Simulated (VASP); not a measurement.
Set up this calculation in VASP 6.6.1, as the native input.

```yaml
Task: single point
Functional: PBE
Potentials_or_basis: VASP PAW PBE potentials, release 64 (Cs_sv, O)
Cutoff: 520 eV
k_mesh: 7 × 6 × 3
Occupations: gaussian, width 0.1 eV
Spin: no spin polarisation
Dipole_correction: no
Further_INCAR_settings: ALGO = Fast; EDIFF = 1e-07; NBANDS = 19; ISYM = 0
```

The structure of Cs2O lies in POSCAR:

```
Cs2O
1.0
    2.1279991083      1.2286008580      6.3300000000
   -2.1279991083      1.2286008580      6.3300000000
    0.0000000000     -2.4572017160      6.3300000000
Cs O
2 1
Direct
    0.2560000000      0.2560000000      0.2560000000
    0.7440000000      0.7440000000      0.7440000000
    0.0000000000      0.0000000000      0.0000000000
```

One way to write it, as run:

INCAR

```
ALGO = Fast
EDIFF = 1E-7
ENCUT = 520
GGA = PE
ISIF = 2
ISMEAR = 0
ISYM = 0
LASPH = True
LCHARG = False
LREAL = False
LWAVE = False
NBANDS = 19
NELM = 100
PREC = Accurate
SIGMA = 0.1
```

KPOINTS

```
k-points
0
Gamma
  7 6 3
```

Potentials or basis: VASP PAW PBE potentials, release 64 (Cs_sv, O).

The run is started by

```console
$ cat potpaw_PBE.64/Cs_sv/POTCAR potpaw_PBE.64/O/POTCAR > POTCAR
$ mpirun -np 1 vasp_std > vasp.out
```

Results of the run:

```json
{
  "Pressure": "1.2 GPa",
  "Largest force": "0.067 eV/Å",
  "Band gap on the k mesh": "1.13 eV, indirect (least direct gap 1.75 eV)"
}
```

Caveat: the k mesh is coarse (spacing up to 0.58 Å⁻¹), so the values aren't converged; spin-orbit coupling is left out, which moves the levels of the heavy elements; an odd mesh through Γ misses points on the zone boundary, where band edges often lie.

It took 9.8 min on 1 thread of Intel(R) Xeon(R) Platinum 8259CL CPU @ 2.50GHz (Skylake/Cascade Lake), on a shared host, peak memory 0.44 GiB.
